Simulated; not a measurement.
From input file to script: Ca3GeN, space group Pm-3m.

```yaml
crystal:
  lattice:
    - [4.7573, 0.0, 0.0]
    - [0.0, 4.7573, 0.0]
    - [0.0, 0.0, 4.7573]
  atoms:
    - { symbol: Ca, position: [0.0, 0.5, 0.5] }
    - { symbol: Ca, position: [0.5, 0.0, 0.5] }
    - { symbol: Ca, position: [0.5, 0.5, 0.0] }
    - { symbol: Ge, position: [0.0, 0.0, 0.0] }
    - { symbol: "N", position: [0.5, 0.5, 0.5] }
accuracy: medium
kpoints:
  mp_grid: { grid: [6, 6, 6] }
hamiltonian:
  xc: { exchange: b88, correlation: pbe }
  pseudopotentials: { kind: nc }
scf:
  max_iter: 100
  mixing: { algorithm: msr1 }
  occupations: { method: fermi_dirac }
output:
  eigenvalues: true
```

The program run on that file:
```console
$ dft run input.yaml --threads 1 --pin off --max-ram 3072MiB --backend cpu --events-out ev --progress --plain --runs-dir out
Engine: dft, x86_64-unknown-linux-gnu
Pseudopotentials: kind: nc
Pseudopotential: Ca, nc, valence charge 10, recommended cutoff 925.187132 eV (normal), Ca.nc.paw (PseudoDojo's, or run here from an input of PseudoDojo's: the run reads no file of this project's for it)
Pseudopotential: Ge, nc, valence charge 14, recommended cutoff 1061.244064 eV (normal), Ge.nc.paw
Pseudopotential: N, nc, valence charge 5, recommended cutoff 1240 eV (normal), N.nc.paw
Functional definition: unnamed
  exchange = b88_x
  correlation = pbe_c
Crystal: 5 atoms, lattice volume = 107.667 Å³
Basis set: ecut = 1240 eV, 10779 PW (Γ)
Bands: 30, of which v1, the nominal top of the filled ones, is band 25 counted from 1 (24 counted from 0)
Symmetry: 48 space group operations
Space group: Pm-3m (ITA 221), of the structure as read, at distance tolerance 4.8e-5 Å
k-points: 20 of 216
Non-local potential: Ca, projectors of the file, l = 0: 2, l = 1: 2, l = 2: 2
Non-local potential: Ge, projectors of the file, l = 0: 2, l = 1: 2, l = 2: 2
Non-local potential: N, projectors of the file, l = 0: 2, l = 1: 2
Initial density: superposition of atomic densities (chi_scale 0.1, normalization cell, long waves kept (reshape's long-wave potential 0.00 eV rms))
Initial wavefunctions: pseudopotential atomic-orbital guess
Functional: x = b88, c = pbe(β = 0.06672455060314922)
SCF iter   1: F=—  HF=-5895.532826 eV  |F-HF|=—  |Δ(HF+E_count)|=         —  Δρ=5.11e-2  dr2=5.84e0  ethr=3.10e-3  ⟨swp⟩=15.4  Hψ=4465  notcnv=0
preconditioner: auto → Kerker (q_TF=auto, 2.393 Å⁻¹)  [metal: Δε(μ)=0.023 eV  Ē_g=17.592 eV  σ=0.100 eV  W_gap=0.06  n_scr=26 (ndim 8)  ℏωp=23.5 eV  f_vac=0.000  D(μ)=3.58/eV (n_scr^D=26)]
SCF iter   2: F=—  HF=-5894.231920 eV  |F-HF|=—  |Δ(HF+E_count)|=    1.30e0  Δρ=2.80e-2  dr2=2.04e0  ethr=3.10e-3  ⟨swp⟩=4.8  Hψ=1476  notcnv=0
SCF iter   3: F=—  HF=-5893.635754 eV  |F-HF|=—  |Δ(HF+E_count)|=   5.96e-1  Δρ=8.40e-3  dr2=1.68e-1  ethr=3.10e-3  ⟨swp⟩=5.2  Hψ=1565  notcnv=0  defer=1
SCF iter   4: F=—  HF=-5893.619063 eV  |F-HF|=—  |Δ(HF+E_count)|=   1.67e-2  Δρ=7.24e-3  dr2=5.68e-2  ethr=3.43e-4  ⟨swp⟩=2.8  Hψ=1010  notcnv=0  defer=3
SCF iter   5: F=—  HF=-5893.611013 eV  |F-HF|=—  |Δ(HF+E_count)|=   8.05e-3  Δρ=1.66e-3  dr2=7.75e-3  ethr=1.16e-4  ⟨swp⟩=2.0  Hψ=720  notcnv=0  defer=5
SCF iter   6: F=—  HF=-5893.609889 eV  |F-HF|=—  |Δ(HF+E_count)|=   1.12e-3  Δρ=4.14e-4  dr2=4.12e-4  ethr=1.58e-5  ⟨swp⟩=2.1  Hψ=731  notcnv=0  defer=5
SCF iter   7: F=—  HF=-5893.609894 eV  |F-HF|=—  |Δ(HF+E_count)|=   4.63e-6  Δρ=1.21e-4  dr2=1.58e-5  ethr=8.42e-7  ⟨swp⟩=2.6  Hψ=1070  notcnv=0  defer=5
SCF iter   8: F=—  HF=-5893.609734 eV  |F-HF|=—  |Δ(HF+E_count)|=   1.60e-4  Δρ=1.85e-5  dr2=5.93e-7  ethr=3.23e-8  ⟨swp⟩=2.2  Hψ=832  notcnv=0  defer=9
SCF iter   9: F=-5893.609734 eV  HF=-5893.609734 eV  |F-HF|=1.04e-8  |Δ(HF+E_count)|=   2.03e-8  Δρ=6.22e-6  dr2=4.33e-8  ethr=2.04e-10  ⟨swp⟩=11.2  Hψ=3150  notcnv=0
SCF 1 converged in 9 iterations: F = -5893.609734 eV  dr2 = 4.33e-8
SCF converged after 9 iterations
Free energy (F): -5893.609734 eV
Harris-Foulkes:  -5893.609734 eV  (|F-HF|=1.04e-8)
Internal energy: -5893.498167 eV  (E = F + TS)
E sigma→0 (E₀):  -5893.553950 eV
Entropy (-TS):   -0.111566 eV (-22.313 meV/atom)
Fermi energy:    7.973007 eV
--- Per-component energies (eV) ---
  E_band       = -503.754628
  E_kinetic    = 3112.585548
  E_local      = -4737.435626  (includes V_loc(G=0)·N_el)
  E_nonlocal   = -687.382733
  E_hartree    = 1436.036634
  E_xc         = -1297.128140
  E_vxc        = -1063.596450  (∫ρ·V_xc dr)
  E_ewald      = -3720.173849
  E_smearing   = -0.111566  (= −TS)
  E_closure    = 0.000000  (closes the sum)
  Σ components = -5893.609734   (vs F -5893.609734, Δ=0.00e0)
--- Band table (eV; the first three rows and the last of 20) ---
  k-point 0: bands = ["-31.8221", "-31.7211", "-31.7211", "-15.1939", "-15.1939", "-15.1939", "-15.1900", "-15.1900", "-13.0622", "-13.0622", "-13.0622", "-12.8546", "-12.8546", "-12.8546", "-12.5750", "-12.5750", "-12.5750", "-4.1168", "0.5639", "7.2911", "7.2911", "7.2911", "9.0628", "9.0628", "9.0628", "9.1694", "9.1694", "10.1630", "10.1630", "10.1630"]
  k-point 1: bands = ["-31.8161", "-31.7270", "-31.7210", "-15.1943", "-15.1943", "-15.1939", "-15.1902", "-15.1898", "-13.0458", "-13.0458", "-13.0447", "-12.8599", "-12.8599", "-12.8568", "-12.6154", "-12.5860", "-12.5860", "-4.0176", "0.6505", "6.8499", "7.2723", "7.2723", "7.8485", "8.6348", "8.6348", "9.3774", "9.8541", "10.2671", "10.8136", "10.8136"]
  k-point 2: bands = ["-31.8007", "-31.7422", "-31.7209", "-15.1950", "-15.1950", "-15.1939", "-15.1907", "-15.1894", "-13.0053", "-13.0053", "-12.9954", "-12.8776", "-12.8776", "-12.8611", "-12.7098", "-12.6087", "-12.6087", "-3.8112", "0.8392", "6.1677", "6.7254", "7.2428", "7.2428", "8.1593", "8.1593", "9.9028", "10.5336", "10.5833", "11.9027", "11.9027"]
  k-point 19: bands = ["-31.7536", "-31.7536", "-31.7536", "-15.1941", "-15.1941", "-15.1941", "-15.1889", "-15.1889", "-13.2988", "-13.0834", "-13.0834", "-13.0834", "-12.7210", "-12.7210", "-12.7210", "-12.4809", "-12.4809", "-2.9395", "1.1723", "5.5929", "5.5929", "5.5929", "7.2839", "7.2839", "7.2839", "10.8262", "10.8262", "10.8262", "12.1335", "12.1335"]
```

`scf_ca3gen.py`:
```python
"""SCF run for Ca3GeN."""

from collections import Counter

import dft as az

crystal = (
    az.Lattice.of([4.7573, 0.0, 0.0], [0.0, 4.7573, 0.0], [0.0, 0.0, 4.7573])
    .atom("Ca", [0.0, 0.5, 0.5])
    .atom("Ca", [0.5, 0.0, 0.5])
    .atom("Ca", [0.5, 0.5, 0.0])
    .atom("Ge", [0.0, 0.0, 0.0])
    .atom("N", [0.5, 0.5, 0.5])
)

# the calculation
job = crystal.calculation()
job = job.mixing("msr1")
job = job.occupations(az.OccupationsMethod.FERMI_DIRAC)
job = job.pseudopotentials("nc")
job = job.kpoints(6).accuracy("medium")
job = job.functional(exchange="b88", correlation="pbe").scf(max_iterations=100)
job = job.band_table()
session = job.session()
planned = session.plan(threads=1)
result = planned.execute()
report = result.report

print(f"free energy      {report['free_energy_ev']:.5f} eV")
print(f"per atom         {report['free_energy_ev'] / len(result.lattice.sites):.5f} eV")
print(f"SCF iterations   {report['n_iterations']}  (converged: {report['converged']})")

told = Counter((n["data"]["severity"], n["data"]["kind"]) for n in result.notices if n["event"] == "notice")
for (severity, kind), count in sorted(told.items()):
    print(f"{severity:8s} {kind} x{count}")

print("band  energy (eV)  occupation, at k =", report["kpoints_frac"][0])
for band, (e, occ) in enumerate(zip(report["eigenvalues_ev"][0], report["occupations"][0]), start=1):
    print(f"{band:4d} {e:12.4f} {occ:9.4f}")
```

```console
$ python scf_ca3gen.py
DeckWarning: basis.ecutwfc = 1240 eV, auto-derived from the records' recommended cutoffs: set by N (normal level)
free energy      -5893.60973 eV
per atom         -1178.72195 eV
SCF iterations   9  (converged: True)
audit    band_cg_iterations x1
audit    preconditioner_resolved x1
band  energy (eV)  occupation, at k = [0.0, 0.0, 0.0]
   1     -31.8221    2.0000
   2     -31.7211    2.0000
   3     -31.7211    2.0000
   4     -15.1939    2.0000
   5     -15.1939    2.0000
   6     -15.1939    2.0000
   7     -15.1900    2.0000
   8     -15.1900    2.0000
   9     -13.0622    2.0000
  10     -13.0622    2.0000
  11     -13.0622    2.0000
  12     -12.8546    2.0000
  13     -12.8546    2.0000
  14     -12.8546    2.0000
  15     -12.5750    2.0000
  16     -12.5750    2.0000
  17     -12.5750    2.0000
  18      -4.1168    2.0000
  19       0.5639    2.0000
  20       7.2911    1.9978
  21       7.2911    1.9978
  22       7.2911    1.9978
  23       9.0628    0.0000
  24       9.0628    0.0000
  25       9.0628    0.0000
  26       9.1694    0.0000
  27       9.1694    0.0000
  28      10.1630    0.0000
  29      10.1630    0.0000
  30      10.1630    0.0000
```
(Warnings from the package without file and line.)

Notes:
- The settings weren't tested for convergence.
- The computed bands are complete only to about 2.2 eV above the Fermi level.
- The mesh is modest for a metal, so energies can be off by several to tens of meV an atom and pressures by half a GPa or more; differences at equal mesh fare better.
- The structure is a deposited one; some such entries were measured under pressure or heat, so a shift against it needn't be the functional's error alone.
- Levels are Kohn-Sham eigenvalues on this mesh, without spin-orbit coupling.
- Cost: of the order of 21 core-seconds.

(Lines on the test bed's own set-up are left out of the output.)
